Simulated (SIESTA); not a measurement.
TiSe:

```
Se Ti
1.0
     3.55900    0.00000    0.00000
    -1.77950    3.08218    0.00000
     0.00000    0.00000    6.22000
Se Ti
2 2
Cartesian
  1.7795 1.0274 4.6650
  0.0000 2.0548 1.5550
  0.0000 0.0000 3.1100
  0.0000 0.0000 0.0000
```

- Program: SIESTA 5.4.2
- Task: single point
- Functional: PBE
- Potentials or basis: PseudoDojo 0.4 standard (PBE files)
- Basis: DZP (energy shift 0.002 Ry)
- Grid cutoff: 800 Ry
- Energy shift: 0.002 Ry
- k mesh: 9 × 9 × 5
- Occupations: fermi-dirac, width 0.05 eV
- Spin: no spin polarisation

On this cell: pressure 9.8 GPa; largest force under 0.003 eV/Å; band gap on the k mesh none (metal or under the smearing width).

The same run follows on a disturbed copy (atoms moved at random, drawn with an rms of 0.05 Å):

```xyz
4
Lattice="3.5590 0.0000 0.0000 -1.7795 3.0822 0.0000 0.0000 0.0000 6.2200" Properties=species:S:1:pos:R:3 pbc="T T T"
Se    1.7339    1.0438    4.6463
Se    0.0132    2.0339    1.5431
Ti    0.0049   -0.0145    3.1325
Ti   -0.0560    0.0188   -0.0079
```

Task: What changes?

Result: The energy (extrapolated to zero smearing) moves by +8.6 meV/atom; pressure 10.1 GPa; largest force 0.547 eV/Å; band gap on the k mesh none (metal or under the smearing width).

Forces on the atoms (eV/Å):
```
Se   0.256 -0.174  0.270
Se  -0.363  0.218  0.152
Ti  -0.279  0.162 -0.442
Ti   0.387 -0.206  0.021
```

Stress tensor (GPa, compression positive):
```
 5.66  1.27  0.10
 1.27  7.26 -0.07
 0.10 -0.07 17.23
```

Caveats: semicore shells carry a single zeta, which can move pressures by several GPa and volumes by a few percent; the basis of atomic orbitals isn't converged, which shifts pressures, moduli and gaps.

Of two timed runs behind this (PBE single point; inputs of 4 atoms), the shorter took 2.1 min of wall time and the longer 2.3 min, on one thread of Arm Neoverse V1. Launch command of the longer: `siesta TiSe.fdf > TiSe.out 2>&1`. The hosts were shared with other jobs, which can slow a run.
